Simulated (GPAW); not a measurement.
## SiOs in GPAW: convergence with plane-wave cutoff (eV)

Crystal: SiOs.

```xyz
2
Lattice="2.9378 0.0000 0.0000 0.0000 2.9378 0.0000 0.0000 0.0000 2.9378" Properties=species:S:1:pos:R:3 pbc="T T T"
Os    0.0000    0.0000    0.0000
Si    1.4689    1.4689    1.4689
```

The cell comes from a database or a generator and needn't be the stable form of this composition.

```yaml
Program: GPAW 26.7.0
Task: convergence study
Functional: PBE
Potentials_or_basis: GPAW PAW data sets (gpaw-data 1.2.1)
Cutoff: 200 eV
Basis: pw
k_mesh: 9 × 9 × 9
Occupations: fermi-dirac, width 0.05 eV
Spin: no spin polarisation
```

These are the settings of the first run; the series varies plane-wave cutoff (eV), with any setting tied to it.

Hardware: 1 thread of Arm Neoverse V2 (shared host).

Problem. The values tried are 200, 250, 300, 350, 400, 500, 600, 800, 1000, loosest first. From which on does the energy stay within 1 meV/atom of the tightest run that finished?

Solution. From 600 on.

| plane-wave cutoff (eV) | energy less the tightest run, at zero smearing (meV/atom) | pressure (GPa) | SCF cycles | CPU time (s) | peak memory (GiB) |
| --- | --- | --- | --- | --- | --- |
| 200 | 262.57 | 3.99 | 9 | 3.9 | 0.12 |
| 250 | 210.74 | 3.73 | 9 | 4.3 | 0.12 |
| 300 | 127.83 | 2.18 | 9 | 4.5 | 0.12 |
| 350 | 56.65 | 3.43 | 9 | 5.3 | 0.13 |
| 400 | 20.04 | 5.08 | 9 | 5.5 | 0.13 |
| 500 | 2.00 | 6.36 | 9 | 6.3 | 0.13 |
| 600 | 0.36 | 6.50 | 9 | 9.9 | 0.14 |
| 800 | 0.06 | 6.51 | 9 | 10 | 0.16 |
| 1000 | 0.00 | 6.52 | 9 | 18 | 0.18 |

Against the tightest run, the pressure stays within 0.1 GPa from 600 on. The tightest run that finished is the yardstick and may itself not be fully converged.

The run has no spin-orbit coupling, so splittings on Os are missing.
